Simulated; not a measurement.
# YOs2Si2: enthalpy against pressure

YOs2Si2, I4/mmm, a = 4.127 Å, c = 9.638 Å. The structure is a COD entry; whether it is the stable form wasn't checked. The program: PBEsol, PAW, 420 eV, Γ-centred 12×12×12 mesh on 5 atoms, Gaussian smearing 0.10 eV; no spin polarisation. Cell and atoms are relaxed at each pressure, and no other structure is tried, so the rows at high pressure may lie past a change of phase. y is the enthalpy over the state at zero pressure; there V0 = 16.415 Å³/atom. The pressures are the targets, met within 0.03 GPa.

```tsv
P (GPa)	y (eV/atom)
-1.0	-0.1028
0.0	0.0000
1.0	0.1022
4.0	0.4055
12.0	1.1929
25.0	?
50.0	4.6328
90.0	7.9036
```

Problem. Fit y = c1 P + c2 P² + c3 P³ to the other rows, say what c1 and c2 mean, and predict the missing value.

Solution. Least squares on the rows shown. y = 0.10204 P − 0.00022486 P² + 7.4232×10⁻⁷ P³. Since dH/dP = V, c1 is V0: 0.10204 eV/GPa × 160.2 = 16.347 Å³ against 16.415; c2 = −V0/(2B0) gives B0 = 227 GPa, where a Birch–Murnaghan fit to the volumes of the same runs (not shown) gives 180 GPa: a cubic over this range folds the higher terms into c2. At P = 25.0 the fit asked for gives 2.4221 eV/atom. The run gave 2.4177 eV/atom, so the fit is 0.0044 eV/atom too high, 0.055 % of the span of the series, against an rms of 0.0005 eV/atom on the fitted rows. With a term in P⁴ added, a fit to the same known rows predicts 2.4168 eV/atom, so most of the miss is curvature that the known rows already hold.

The mesh isn't the same in all rows (12×12×12, 14×14×14). Spin–orbit coupling is left out, which can shift energies with elements as heavy as these.

Cost: 8 of the runs behind this (inputs of 5 atoms) needed 96 s to 2.3 min of wall time each (median 1.8 min), on one thread of Arm Neoverse V2. Of these: PBEsol cell relaxation, 97 s. Launch command: `dft run input.yaml --threads 1 --pin off --max-ram 2560MiB --backend cpu --events-out ev --progress --plain --runs-dir out`. The hosts were shared, and the program was a development build.
